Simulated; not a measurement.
# NaCoO2: how the settings move a relaxation

Aim: see which settings change the result for NaCoO2, by how much, and at what cost.

Method: reference: DFT, PBEsol, PAW with the program's default frozen-core files, scalar-relativistic; relaxation of cell and atoms.

1 further run of the same task is left out (it didn't finish). Runs told in other sessions of the task aren't counted.

## (1) The structure to begin with

The structure is trigonal, space group R-3m (No. 166). The conventional cell has a = 2.881 Å, b = 2.881 Å, c = 15.440 Å, α = 90.00°, β = 90.00°, γ = 120.00°. Around Na (site symmetry -3m) lie 6 O at 2.30 Å. Co (site symmetry -3m) is surrounded by 6 O at 1.93 Å. O (site symmetry 3m) has 3 Co at 1.93 Å and 3 Na at 2.30 Å in its first shell of neighbours.

As a file:

```xyz
4
Lattice="1.4407 0.8318 5.1467 -1.4407 0.8318 5.1467 0.0000 -1.6636 5.1467" Properties=species:S:1:pos:R:3 pbc="T T T"
Na    0.0000    0.0000    0.0000
Co    0.0000    0.0000    7.7200
O     0.0000    0.0000    3.5603
O     0.0000    0.0000   11.8796
```

## (2) The reference run

input.yaml reads:

```yaml
crystal:
  lattice:
    - [1.44068458219, 0.83177963134, 5.146655142]
    - [-1.44068458219, 0.83177963134, 5.146655142]
    - [0.0, -1.66355926269, 5.146655142]
  atoms:
    - { symbol: Na, position: [0.0, 0.0, 0.0] }
    - { symbol: Co, position: [0.5, 0.5, 0.5] }
    - { symbol: O, position: [0.23059294, 0.23059294, 0.23059294] }
    - { symbol: O, position: [0.76940706, 0.76940706, 0.76940706] }
kpoints:
  mp_grid: { grid: [12, 12, 12] }
scf:
  occupations: { method: fermi_dirac, width: 0.1 }
hamiltonian:
  xc: pbesol
  pseudopotentials: { kind: paw }
relax:
  f_tol: 0.002
  max_steps: 80
  cell: {}
output:
  forces: true
  stress: true
```

On the command line:

```console
$ dft run input.yaml --threads 2 --pin off --max-ram 5120MiB --backend cpu --events-out ev --progress --plain --runs-dir out
```

The main lines of its log:

```text
[...]
Basis set: ecut = 420 eV, 701 PW (Γ), FFT grids on a1−a3, a2−a3, a3, exchange–correlation on 40×40×80 points (8 copies of the dense FFT grid, shifted against one another)
[...]
k-points: 189 of 1728
[...]
SCF iter   1: F=—  HF=-7690.912716 eV  |F-HF|=—  |Δ(HF+E_count)|=         —  Δρ=1.80e-2  dr2=9.02e-2  ethr=1.77e-3  ⟨swp⟩=5.4  Hψ=16088  notcnv=0
preconditioner: auto → none  [insulator: Δε(μ)=0.847 eV  Ē_g=14.581 eV  σ=0.100 eV  W_gap=0.96  n_scr=16 (ndim 8)  ℏωp=32.3 eV  f_vac=0.057  D(μ)=0.05/eV (n_scr^D=0)  ε∞_Penn≈5.9]
SCF iter   2: F=—  HF=-7690.916219 eV  |F-HF|=—  |Δ(HF+E_count)|=   3.50e-3  Δρ=2.71e-2  dr2=2.06e-1  ethr=2.37e-4  ⟨swp⟩=2.0  Hψ=8659  notcnv=0  recentre
[...]
relax step   1: F+E_penalty+E_count = -7690.88937340 eV  Δ(F+E_penalty+E_count) = +0.000e0 eV  max|allowed force component| = 4.281e-1 eV/Å  Δτ_max = 0.0000 Å  P = -1.208 GPa  Ω = 37.004 Å³  (7 SCF iters, dr2 threshold 1.00e-7 eV, accepted)
[...]
Basis set: ecut = 420 eV, 707 PW (Γ), FFT grids on a1−a3, a2−a3, a3, exchange–correlation on 40×40×80 points (8 copies of the dense FFT grid, shifted against one another)
[...]
relax step   2: F+E_penalty+E_count = -7690.89767822 eV  Δ(F+E_penalty+E_count) = -8.305e-3 eV  max|allowed force component| = 1.998e-1 eV/Å  Δτ_max = 0.0117 Å  P = -0.722 GPa  Ω = 37.034 Å³  energy of the carried Pulay correction = -1.441e-4 eV  (6 SCF iters,
[...]
relax step   3: F+E_penalty+E_count = -7690.89978588 eV  Δ(F+E_penalty+E_count) = -2.108e-3 eV  max|allowed force component| = 3.385e-3 eV/Å  Δτ_max = 0.0101 Å  P = +0.063 GPa  Ω = 37.025 Å³  energy of the carried Pulay correction = -1.006e-4 eV  (6 SCF iters,
[...]
relax step   4: F+E_penalty+E_count = -7690.89969850 eV  Δ(F+E_penalty+E_count) = +8.738e-5 eV  max|allowed force component| = 1.070e-4 eV/Å  Δτ_max = 0.0004 Å  P = -0.002 GPa  Ω = 37.045 Å³  energy of the carried Pulay correction = -1.944e-4 eV  (5 SCF iters,
[...]
SCF iter   5: F=—  HF=-7690.899884 eV  |F-HF|=—  |Δ(HF+E_count)|=   2.52e-8  Δρ=1.68e-6  dr2=1.70e-10  ethr=3.39e-11  ⟨swp⟩=2.0  Hψ=4912  notcnv=0
SCF iter   6: F=-7690.899884 eV  HF=-7690.899884 eV  |F-HF|=1.27e-11  |Δ(HF+E_count)|=   2.45e-9  Δρ=2.73e-7  dr2=2.37e-11  ethr=1.00e-12  ⟨swp⟩=4.7  Hψ=15240  notcnv=0
[...]
relax step   5: F+E_penalty+E_count = -7690.89988370 eV  Δ(F+E_penalty+E_count) = -1.852e-4 eV  max|allowed force component| = 6.462e-5 eV/Å  Δτ_max = 0.0000 Å  P = +0.015 GPa  Ω = 37.045 Å³  stress off target by 2.50e-2 GPa  SCF on the basis re-selected at th
[...]
SCF converged after 6 iterations
Free energy (F): -7690.899884 eV
[...]
E sigma→0 (E₀):  -7690.898263 eV
[...]
Fermi energy:    11.618124 eV
[...]
  P = ⅓ Tr σ = 0.0151 GPa (0.151 kbar)
--- Relaxed structure (4 steps of the walk, 4 accepted, 1 SCFs on fresh bases) ---
[...]
```

It took 15 s on 2 threads of Intel Xeon Platinum 8488C (Sapphire Rapids), shared host; peak memory 0.5 GiB.

## (3) The same system, input altered

Changes to input.yaml since step 2:

```diff
@@ -11,5 +11,5 @@
 kpoints:
-  mp_grid: { grid: [12, 12, 12] }
+  mp_grid: { grid: [8, 8, 8], shift: [0.5, 0.5, 0.5] }
 scf:
-  occupations: { method: fermi_dirac, width: 0.1 }
+  occupations: { method: fixed }
 hamiltonian:
@@ -24 +24,2 @@
   stress: true
+accuracy: low
```

On the command line:

```console
$ dft run input.yaml --threads 2 --pin off --max-ram 5120MiB --backend cpu --events-out ev --progress --plain --runs-dir out
```

The log of the run:

```text
basis.fft_grid_basis auto: the FFT boxes are laid along the combinations [[1, 0, -1], [0, 1, -1], [0, 0, 1]] of the cell's own vectors, 2.881, 2.881 and 5.409 Å long. The dense box has 20×20×40 points. Along the cell's own vectors, as sized, it would have 40×40×40, 4.00 times as many. Of the 12 symmetry operations that the crystal satisfies within crystal.symmetry.tolerance (time reversal apart; of a slab, those that keep its plane) the dense box along the cell's own vectors carries 12, and the one as laid loses 8 of those. basis.fft_grid_basis: typed keeps the cell's own vectors: state it where this run's energies or levels are differenced outside the engine with another run's, or held beside a run that keeps those vectors.
Engine: dft
Pseudopotentials: kind: paw
Pseudopotential: Na, paw, valence charge 9, recommended cutoff 420 eV (normal), Na.paw
Pseudopotential: Co, paw, valence charge 17, recommended cutoff 420 eV (normal), Co.paw
Pseudopotential: O, paw, valence charge 6, recommended cutoff 420 eV (normal), O.paw
Functional definition: PBEsol
  exchange = pbesol_x
  correlation = pbesol_c
Crystal: 4 atoms, lattice volume = 37.004 Å³
Basis set: ecut = 420 eV, 701 PW (Γ), FFT grids on a1−a3, a2−a3, a3, exchange–correlation on 40×40×80 points (8 copies of the dense FFT grid, shifted against one another)
Bands: 23, of which v1, the nominal top of the filled ones, is band 19 counted from 1 (18 counted from 0)
Symmetry: 12 space group operations
Space group: R-3m (ITA 166), of the structure as read, at distance tolerance 3.3e-5 Å
k-points: 60 of 512
Non-local potential: Na, projectors of the file, l = 0: 3, l = 1: 2, l = 2: 1
Non-local potential: Co, projectors of the file, l = 0: 3, l = 1: 2, l = 2: 3, l = 3: 1
Non-local potential: O, projectors of the file, l = 0: 2, l = 1: 2, l = 2: 1
PAW form: soft (Blöchl's): semilocal exchange-correlation on the pseudo side does not see the compensation charge
PAW frozen core: Na, regenerated for the run's functional, and the local potential with it (the file was generated under x = pbe(κ = 0.804, μ = 0.2195149727645171), c = pbe(β = 0.06672455060314922))
PAW frozen core: Co, regenerated for the run's functional, and the local potential with it (the file was generated under x = pbe(κ = 0.804, μ = 0.2195149727645171), c = pbe(β = 0.06672455060314922))
PAW frozen core: O, regenerated for the run's functional, and the local potential with it (the file was generated under x = pbe(κ = 0.804, μ = 0.2195149727645171), c = pbe(β = 0.06672455060314922))
PAW one-centre angular grid: Na, 110 points (default); XC on 64 Gauss nodes
PAW one-centre angular grid: Co, 590 points (default); XC on 64 Gauss nodes
PAW one-centre angular grid: O, 110 points (default); XC on 64 Gauss nodes
Initial density: superposition of atomic densities (neutral atoms: chi_scale 0, normalization atom), corrected by the library's trained network
Initial wavefunctions: pseudopotential atomic-orbital guess
Functional: x = pbesol(κ = 0.804, μ = 0.12345679012345678), c = pbesol(β = 0.046)
SCF iter   1: F=—  HF=-7690.912263 eV  |F-HF|=—  |Δ(HF+E_count)|=         —  Δρ=1.80e-2  dr2=9.03e-2  ethr=1.77e-3  ⟨swp⟩=4.0  Hψ=4570  notcnv=0  defer=120
preconditioner: auto → none  [insulator: Δε(μ)=0.883 eV  Ē_g=14.581 eV  n_scr=16 (ndim 8)  ℏωp=32.3 eV  f_vac=0.057  ε∞_Penn≈5.9]
SCF iter   2: F=—  HF=-7690.915866 eV  |F-HF|=—  |Δ(HF+E_count)|=   3.60e-3  Δρ=2.72e-2  dr2=2.07e-1  ethr=2.38e-4  ⟨swp⟩=2.0  Hψ=2628  notcnv=0  defer=120  recentre
SCF iter   3: F=—  HF=-7690.894385 eV  |F-HF|=—  |Δ(HF+E_count)|=   2.15e-2  Δρ=1.09e-2  dr2=3.69e-2  ethr=2.38e-4  ⟨swp⟩=2.0  Hψ=2112  notcnv=0  defer=120
SCF iter   4: F=—  HF=-7690.888911 eV  |F-HF|=—  |Δ(HF+E_count)|=   5.47e-3  Δρ=1.58e-3  dr2=2.92e-4  ethr=9.72e-5  ⟨swp⟩=2.0  Hψ=1980  notcnv=0  defer=120
SCF iter   5: F=—  HF=-7690.888913 eV  |F-HF|=—  |Δ(HF+E_count)|=   1.79e-6  Δρ=2.98e-4  dr2=6.25e-6  ethr=7.69e-7  ⟨swp⟩=2.0  Hψ=2291  notcnv=0  defer=120
SCF iter   6: F=—  HF=-7690.888906 eV  |F-HF|=—  |Δ(HF+E_count)|=   7.39e-6  Δρ=1.08e-4  dr2=2.85e-6  ethr=1.65e-8  ⟨swp⟩=2.0  Hψ=2520  notcnv=0  defer=3
SCF iter   7: F=-7690.888905 eV  HF=-7690.888905 eV  |F-HF|=3.04e-8  |Δ(HF+E_count)|=   4.41e-7  Δρ=1.45e-5  dr2=5.37e-8  ethr=2.63e-10  ⟨swp⟩=3.9  Hψ=5708  notcnv=0
SCF 1 converged in 7 iterations: F = -7690.888905 eV  dr2 = 5.37e-8
relax step   1: F+E_penalty+E_count = -7690.88890508 eV  Δ(F+E_penalty+E_count) = +0.000e0 eV  max|allowed force component| = 4.291e-1 eV/Å  Δτ_max = 0.0000 Å  P = -1.233 GPa  Ω = 37.004 Å³  (7 SCF iters, dr2 threshold 1.00e-7 eV, accepted)
Crystal: 4 atoms, lattice volume = 37.032 Å³
Basis set: ecut = 420 eV, 707 PW (Γ), FFT grids on a1−a3, a2−a3, a3, exchange–correlation on 40×40×80 points (8 copies of the dense FFT grid, shifted against one another)
Initial density: handed on by an earlier stage of this run
Initial wavefunctions: those handed on with the density
iter 1 solved again at ethr=5.52e-6 eV; its pass at ethr=3.10e-3 eV (dr2=2.10e-3 eV) is discarded
SCF iter   1: F=—  HF=-7690.897765 eV  |F-HF|=—  |Δ(HF+E_count)|=         —  Δρ=3.95e-3  dr2=2.11e-3  ethr=5.52e-6  ⟨swp⟩=1.0  Hψ=5983  notcnv=0  defer=60
automatic band count: iteration 1 solves 22 bands in place of 23: the levels show a gap, and the empty bands left out lie too high to hold charge; the band table lists the bands solved (type scf.n_extra_bands for more)
preconditioner: auto → none  [insulator: Δε(μ)=0.896 eV  Ē_g=13.118 eV  n_scr=16 (ndim 8)  ℏωp=32.3 eV  f_vac=0.055  ε∞_Penn≈7.1]
SCF iter   2: F=—  HF=-7690.898066 eV  |F-HF|=—  |Δ(HF+E_count)|=   3.01e-4  Δρ=4.88e-3  dr2=6.79e-3  ethr=5.52e-6  ⟨swp⟩=2.0  Hψ=2070  notcnv=0  defer=60  recentre
SCF iter   3: F=—  HF=-7690.897442 eV  |F-HF|=—  |Δ(HF+E_count)|=   6.24e-4  Δρ=2.49e-3  dr2=1.34e-3  ethr=5.52e-6  ⟨swp⟩=2.0  Hψ=2000  notcnv=0  defer=60
SCF iter   4: F=—  HF=-7690.897250 eV  |F-HF|=—  |Δ(HF+E_count)|=   1.92e-4  Δρ=4.28e-4  dr2=1.18e-5  ethr=3.53e-6  ⟨swp⟩=2.1  Hψ=1614  notcnv=0  defer=60
SCF iter   5: F=—  HF=-7690.897234 eV  |F-HF|=—  |Δ(HF+E_count)|=   1.61e-5  Δρ=7.31e-5  dr2=9.17e-7  ethr=3.12e-8  ⟨swp⟩=2.1  Hψ=1892  notcnv=0
SCF iter   6: F=-7690.897234 eV  HF=-7690.897234 eV  |F-HF|=2.28e-8  |Δ(HF+E_count)|=   3.61e-8  Δρ=2.30e-5  dr2=6.21e-8  ethr=1.05e-9  ⟨swp⟩=4.5  Hψ=4937  notcnv=0
SCF 2 converged in 6 iterations: F = -7690.897234 eV  dr2 = 6.21e-8
relax step   2: F+E_penalty+E_count = -7690.89723375 eV  Δ(F+E_penalty+E_count) = -8.329e-3 eV  max|allowed force component| = 2.001e-1 eV/Å  Δτ_max = 0.0117 Å  P = -0.735 GPa  Ω = 37.032 Å³  energy of the carried Pulay correction = -1.330e-4 eV  (6 SCF iters, dr2 threshold 4.00e-7 eV, accepted)
Crystal: 4 atoms, lattice volume = 37.020 Å³
Basis set: ecut = 420 eV, 695 PW (Γ), FFT grids on a1−a3, a2−a3, a3, exchange–correlation on 40×40×80 points (8 copies of the dense FFT grid, shifted against one another)
iter 1 solved again at ethr=2.93e-6 eV; its pass at ethr=3.10e-3 eV (dr2=1.11e-3 eV) is discarded
SCF iter   1: F=—  HF=-7690.899620 eV  |F-HF|=—  |Δ(HF+E_count)|=         —  Δρ=2.52e-3  dr2=1.12e-3  ethr=2.93e-6  ⟨swp⟩=1.2  Hψ=4742  notcnv=0  defer=60
automatic band count: iteration 1 solves 22 bands in place of 23: the levels show a gap, and the empty bands left out lie too high to hold charge; the band table lists the bands solved (type scf.n_extra_bands for more)
preconditioner: auto → none  [insulator: Δε(μ)=0.887 eV  Ē_g=13.135 eV  n_scr=16 (ndim 8)  ℏωp=32.3 eV  f_vac=0.055  ε∞_Penn≈7.0]
SCF iter   2: F=—  HF=-7690.899948 eV  |F-HF|=—  |Δ(HF+E_count)|=   3.28e-4  Δρ=4.03e-3  dr2=4.64e-3  ethr=2.93e-6  ⟨swp⟩=2.0  Hψ=2100  notcnv=0  defer=60  recentre
SCF iter   3: F=—  HF=-7690.899431 eV  |F-HF|=—  |Δ(HF+E_count)|=   5.18e-4  Δρ=1.39e-3  dr2=3.90e-4  ethr=2.93e-6  ⟨swp⟩=2.0  Hψ=2059  notcnv=0  defer=60
SCF iter   4: F=—  HF=-7690.899358 eV  |F-HF|=—  |Δ(HF+E_count)|=   7.24e-5  Δρ=2.52e-4  dr2=6.00e-6  ethr=1.03e-6  ⟨swp⟩=2.1  Hψ=1964  notcnv=0  defer=35
SCF iter   5: F=—  HF=-7690.899360 eV  |F-HF|=—  |Δ(HF+E_count)|=   2.14e-6  Δρ=5.76e-5  dr2=4.14e-7  ethr=1.58e-8  ⟨swp⟩=2.3  Hψ=1862  notcnv=0  defer=49
SCF iter   6: F=-7690.899360 eV  HF=-7690.899360 eV  |F-HF|=1.00e-8  |Δ(HF+E_count)|=   1.34e-7  Δρ=1.50e-5  dr2=2.73e-8  ethr=1.05e-9  ⟨swp⟩=4.0  Hψ=4643  notcnv=0
SCF 3 converged in 6 iterations: F = -7690.899360 eV  dr2 = 2.73e-8
relax step   3: F+E_penalty+E_count = -7690.89936043 eV  Δ(F+E_penalty+E_count) = -2.127e-3 eV  max|allowed force component| = 3.405e-3 eV/Å  Δτ_max = 0.0101 Å  P = +0.064 GPa  Ω = 37.020 Å³  energy of the carried Pulay correction = -7.510e-5 eV  (6 SCF iters, dr2 threshold 4.00e-7 eV, accepted)
Crystal: 4 atoms, lattice volume = 37.040 Å³
iter 1 solved again at ethr=1.74e-9 eV; its pass at ethr=3.10e-3 eV (dr2=6.63e-7 eV) is discarded
SCF iter   1: F=—  HF=-7690.899282 eV  |F-HF|=—  |Δ(HF+E_count)|=         —  Δρ=7.24e-5  dr2=6.21e-7  ethr=1.74e-9  ⟨swp⟩=3.3  Hψ=6747  notcnv=0
automatic band count: iteration 1 solves 22 bands in place of 23: the levels show a gap, and the empty bands left out lie too high to hold charge; the band table lists the bands solved (type scf.n_extra_bands for more)
preconditioner: auto → none  [insulator: Δε(μ)=0.878 eV  Ē_g=13.130 eV  n_scr=16 (ndim 8)  ℏωp=32.3 eV  f_vac=0.055  ε∞_Penn≈7.0]
SCF iter   2: F=—  HF=-7690.899272 eV  |F-HF|=—  |Δ(HF+E_count)|=   1.01e-5  Δρ=8.05e-5  dr2=1.44e-6  ethr=1.63e-9  ⟨swp⟩=2.0  Hψ=2141  notcnv=0
SCF iter   3: F=—  HF=-7690.899272 eV  |F-HF|=—  |Δ(HF+E_count)|=   2.52e-8  Δρ=5.87e-5  dr2=9.60e-7  ethr=1.63e-9  ⟨swp⟩=2.5  Hψ=2228  notcnv=0
SCF iter   4: F=—  HF=-7690.899272 eV  |F-HF|=—  |Δ(HF+E_count)|=   8.20e-8  Δρ=2.27e-5  dr2=1.26e-7  ethr=1.63e-9  ⟨swp⟩=2.0  Hψ=1497  notcnv=0
SCF iter   5: F=-7690.899272 eV  HF=-7690.899272 eV  |F-HF|=5.10e-9  |Δ(HF+E_count)|=   4.71e-9  Δρ=5.95e-6  dr2=7.57e-9  ethr=5.81e-11  ⟨swp⟩=3.6  Hψ=5164  notcnv=0
SCF 4 converged in 5 iterations: F = -7690.899272 eV  dr2 = 7.57e-9
relax step   4: F+E_penalty+E_count = -7690.89927185 eV  Δ(F+E_penalty+E_count) = +8.858e-5 eV  max|allowed force component| = 1.050e-4 eV/Å  Δτ_max = 0.0004 Å  P = -0.002 GPa  Ω = 37.040 Å³  energy of the carried Pulay correction = -1.702e-4 eV  (5 SCF iters, dr2 threshold 2.21e-8 eV, accepted)
Initial wavefunctions: pseudopotential atomic-orbital guess (no wavefunctions were taken with the density)
iter 1 solved again at ethr=5.69e-8 eV; its pass at ethr=3.10e-3 eV (dr2=2.16e-5 eV) is discarded
SCF iter   1: F=—  HF=-7690.899395 eV  |F-HF|=—  |Δ(HF+E_count)|=         —  Δρ=1.81e-4  dr2=3.54e-7  ethr=5.69e-8  ⟨swp⟩=3.0  Hψ=8379  notcnv=0  defer=120
preconditioner: auto → none  [insulator: Δε(μ)=0.878 eV  Ē_g=14.618 eV  n_scr=16 (ndim 8)  ℏωp=32.3 eV  f_vac=0.056  ε∞_Penn≈5.9]
SCF iter   2: F=—  HF=-7690.899422 eV  |F-HF|=—  |Δ(HF+E_count)|=   2.78e-5  Δρ=9.02e-5  dr2=9.62e-8  ethr=9.32e-10  ⟨swp⟩=2.2  Hψ=2008  notcnv=0  defer=119
SCF iter   3: F=—  HF=-7690.899434 eV  |F-HF|=—  |Δ(HF+E_count)|=   1.20e-5  Δρ=5.40e-5  dr2=7.77e-7  ethr=2.53e-10  ⟨swp⟩=2.0  Hψ=2460  notcnv=0  defer=119  recentre
SCF iter   4: F=—  HF=-7690.899434 eV  |F-HF|=—  |Δ(HF+E_count)|=   8.14e-8  Δρ=8.10e-6  dr2=1.23e-8  ethr=2.53e-10  ⟨swp⟩=2.0  Hψ=2459  notcnv=0  defer=119
SCF iter   5: F=—  HF=-7690.899435 eV  |F-HF|=—  |Δ(HF+E_count)|=   3.14e-8  Δρ=1.66e-6  dr2=1.60e-10  ethr=3.25e-11  ⟨swp⟩=2.0  Hψ=1560  notcnv=0  defer=119
SCF iter   6: F=-7690.899435 eV  HF=-7690.899435 eV  |F-HF|=1.82e-12  |Δ(HF+E_count)|=   2.49e-9  Δρ=2.43e-7  dr2=1.80e-11  ethr=1.00e-12  ⟨swp⟩=4.5  Hψ=4836  notcnv=0
SCF 5 converged in 6 iterations: F = -7690.899435 eV  dr2 = 1.80e-11
relax step   5: F+E_penalty+E_count = -7690.89943451 eV  Δ(F+E_penalty+E_count) = -1.627e-4 eV  max|allowed force component| = 5.965e-5 eV/Å  Δτ_max = 0.0000 Å  P = +0.015 GPa  Ω = 37.040 Å³  stress off target by 2.37e-2 GPa  SCF on the basis re-selected at this cell (its energy is not comparable with the rows above)  (6 SCF iters)
basis re-selected at this cell: Δ(F+E_penalty+E_count) = -1.627e-4 eV, ΔP = +0.017 GPa vs the last step (what re-selecting the basis moved, of the pressure what is left beyond the Pulay correction that the steps carried, after the strain that the cell walked since its last selection, with what the two solves' SCF thresholds leave and, on support functions, any second-order correction that the steps lacked; it is no measure of the basis error at this ecutwfc). This SCF's stress stands 2.37e-2 GPa from its target on what of the cell is left free (relax.cell.stress_tol is 5.00e-2 GPa) and its largest allowed force component is 5.97e-5 eV/Å (relax.f_tol is 2.00e-3 eV/Å): within both
SCF converged after 6 iterations
Free energy (F): -7690.899435 eV
Harris-Foulkes:  -7690.899435 eV  (|F-HF|=1.82e-12)
Internal energy: -7690.899435 eV  (E = F + TS)
E sigma→0 (E₀):  -7690.899435 eV
Fermi energy:    11.125724 eV
--- Per-component energies (eV) ---
  E_band       = -494.509552
  E_kinetic    = 923.170380
  E_local      = -5409.535146  (includes V_loc(G=0)·N_el)
  E_nonlocal   = 668.855778
  E_hartree    = 2177.619500
  E_xc         = -342.245740
  E_vxc        = -441.796069  (∫ρ·V_xc dr)
  E_paw        = -2037.316899  (= ΣΔE_a)
  E_vpaw       = -590.448428  (= ΣTr[D̂ρ^β])
  E_aug_tail   = 0.004756  (compensation charges beyond the density's cutoff)
  E_ewald      = -3671.765753
  E_core_change = 0.313689  (= ΣΔE_core)
  E_smearing   = -0.000000  (= −TS)
  E_closure    = -0.000000  (closes the sum)
  Σ components = -7690.899435   (vs F -7690.899435, Δ=0.00e0)
--- Forces (eV/Å), atoms counted from 1 ---
  atom   1  Na    -0.00000000    -0.00000000    -0.00000000
  atom   2  Co    -0.00000000     0.00000000     0.00000000
  atom   3  O      0.00000000     0.00000000    -0.00005965
  atom   4  O      0.00000000    -0.00000000     0.00005965
  max |Σ_I F_I| component: 1.16e-18 eV/Å
--- Stress (GPa, compression-positive) ---
        0.023686       0.000000       0.000000
        0.000000       0.023686       0.000000
        0.000000       0.000000      -0.002729
  P = ⅓ Tr σ = 0.0149 GPa (0.149 kbar)
--- Relaxed structure (4 steps of the walk, 4 accepted, 1 SCFs on fresh bases) ---
  F+E_penalty+E_count = -7690.89943451 eV   max|allowed force component| = 5.965e-5 eV/Å   (the final SCF, on the basis selected at the relaxed cell)
  cell:  # Å, volume = 37.0397 Å³
    - [1.444850770088932, 0.834184981048024, 5.121891604532988]
    - [-1.444850770088932, 0.834184981048024, 5.121891604532988]
    - [8.301306695188726e-34, -1.6683699621010237, 5.121891604532178]
  atoms:
    - { symbol: Na, position: [2.896595839502175e-20, 2.896595839502176e-20, 2.896595839505693e-20] }
    - { symbol: Co, position: [0.5000000000000001, 0.5000000000000001, 0.5000000000000002] }
    - { symbol: O, position: [0.229153395074839, 0.229153395074839, 0.229153395074839] }
    - { symbol: O, position: [0.7708466049251611, 0.7708466049251611, 0.7708466049251612] }
```

It took 4.5 s on 2 threads of Intel Xeon Platinum 8488C (Sapphire Rapids), shared host; peak memory 0.43 GiB.

## (4) Can this result be trusted?

The run converged and reported no error. Convergence says nothing about whether the input makes sense.

Fixed occupations are right only where a gap separates filled from empty bands at every k-point. This system has one (0.88 eV on the mesh), so they are sound here.

The occupations need no remedy; a run with other occupations serves as a check.

Changing the k-point mesh, smearing and accuracy level leaves the energy as it was (-0.3 meV/atom). Cost: 4.5 s against 15 s.

## (5) Side by side

```tsv
run	ending	energy change	pressure (GPa)	gap (eV)	force (eV/Å)	cycles	time
reference	converged	0	0.0	0.86	0.00	30	15 s
1: mp_grid.grid [8, 8, 8], mp_grid.shift [0.5, 0.5, 0.5], occupations.method fixed, accuracy low	converged	-0.3 meV/atom (σ→0)	0.0	0.88	0.00	30	4.5 s
```

Changing the k-point mesh, smearing and accuracy level hardly moves the energy: -0.3 meV/atom. Cost: 4.5 s against 15 s.

No run allows spin polarisation, though the cell holds Co.
